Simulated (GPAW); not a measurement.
The system is Sb.

```
CELL_PARAMETERS angstrom
3.20158 0.00000 0.00000
0.00000 3.20158 0.00000
0.00000 0.00000 3.20158
ATOMIC_POSITIONS crystal
Sb 0.00000 0.00000 0.00000
```

This isn't the form of Sb at room conditions, which is rhombohedral.

The cell isn't the ideal one: volume scaled by 1.04.

* Program: GPAW 26.7.0
* Task: relaxation of cell and atoms
* Functional: RPBE
* Potentials or basis: the program's PAW data sets (release 1.2.1) made for this functional
* Cutoff: 600 eV
* Basis: pw
* k mesh: 8 × 8 × 8
* Occupations: gaussian, width 0.05 eV
* Spin: no spin polarisation

At the start: pressure -2.9 GPa; volume 32.82 Å³/atom.

Where does the relaxation end?

Over 3 steps the energy falls by 19.7 meV/atom and the volume is 30.65 Å³/atom (-6.6 %); space group Pm-3m (No. 221, to 0.05 Å).

Step by step:
| step | energy change (eV) | largest force (eV/Å) | pressure (GPa) | volume (Å³) |
| --- | --- | --- | --- | --- |
| 1 | 0.0000 | 0.0000 | -2.95 | 32.82 |
| 2 | -0.0126 | 0.0000 | -1.88 | 31.98 |
| 3 | -0.0197 | 0.0000 | 0.20 | 30.65 |

Final structure:
```
Sb
1.0
     3.12959    0.00000    0.00000
     0.00000    3.12959    0.00000
     0.00000    0.00000    3.12959
Sb
1
Direct
  0.00000 0.00000 0.00000
```

Caveat: the real-space grid changes only in steps as the cell moves.

The RPBE cell relaxation behind this took 39 s of wall time on one thread of Arm Neoverse N1. The host was shared with other jobs.
